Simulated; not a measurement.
Li₃Bi (Fm-3m) from a database structure was relaxed with 5 functionals in a plane-wave code, cell and atoms free, the symmetry of the start kept (meshes: PBE 6×6×6, r2SCAN 6×6×6, PBEsol 6×6×6, LDA 6×6×6, HSE06 4×4×4). (Simulation; spin polarisation is off.)

The PBE result:
```cif
data_structure
_symmetry_space_group_name_H-M 'Fm-3m'
_symmetry_Int_Tables_number 225
_cell_length_a 6.7228
_cell_length_b 6.7228
_cell_length_c 6.7228
_cell_angle_alpha 90.000
_cell_angle_beta 90.000
_cell_angle_gamma 90.000
_cell_volume 303.84
loop_
_atom_site_label
_atom_site_type_symbol
_atom_site_symmetry_multiplicity
_atom_site_Wyckoff_symbol
_atom_site_fract_x
_atom_site_fract_y
_atom_site_fract_z
_atom_site_occupancy
Li1 Li 8 c 0.25000 0.25000 0.75000 1
Li2 Li 4 b 0.50000 0.00000 0.00000 1
Bi1 Bi 4 a 0.00000 0.00000 0.00000 1
```

The symmetry is Fm-3m (No. 225, cubic); conventional cell a = 6.723 Å, 18.99 Å³ an atom. Around Li lie 4 Li at 2.91 Å and 4 Bi at 2.91 Å; around Li lie 8 Li at 2.91 Å and 6 Bi at 3.36 Å; around Bi lie 14 Li at 2.91–3.36 Å.

**Question.** How does the cell change with PBEsol?

**Answer.** a = 6.652 Å; the volume differs by -3.1 % from PBE's. Li is surrounded by 4 Bi at 2.88 Å and 4 Li at 2.88 Å; Li is surrounded by 8 Li at 2.88 Å and 6 Bi at 3.33 Å; Bi is surrounded by 14 Li at 2.88–3.33 Å.

**Question.** What lattice does r2SCAN give?

**Answer.** a = 6.701 Å; the volume differs by -1.0 % from PBE's. Around Li lie 4 Li at 2.90 Å and 4 Bi at 2.90 Å; around Li lie 8 Li at 2.90 Å and 6 Bi at 3.35 Å; around Bi lie 14 Li at 2.90–3.35 Å.

**Question.** Held at the r2SCAN cell, what mean stress do LDA and PBE find, and does its sign point to their own minimum?

**Answer.** Yes. LDA -2.12 GPa, and its relaxed volume is -7.2 % from r2SCAN's; PBE +0.27 GPa, and its relaxed volume is +1.0 % from r2SCAN's. Compression counts positive, so a positive stress asks for a larger cell.

Wall times with 4 atoms in the input: LDA single point, 1.2 s; PBE band structure, 1.9 s; PBE relaxation, 2.8 s; LDA relaxation, 3.2 s; PBEsol relaxation, 3.4 s; r2SCAN relaxation, 6.6 s; HSE06 relaxation, 42 s. They ran on 2 threads of Arm Neoverse V1. Launch command: `dft run input.yaml --threads 2 --pin off --max-ram 2211MiB --backend cpu --events-out ev --progress --plain --runs-dir out`. Each time covers all that its run computed. The hosts were shared, so the times are rough. The program was a development build.
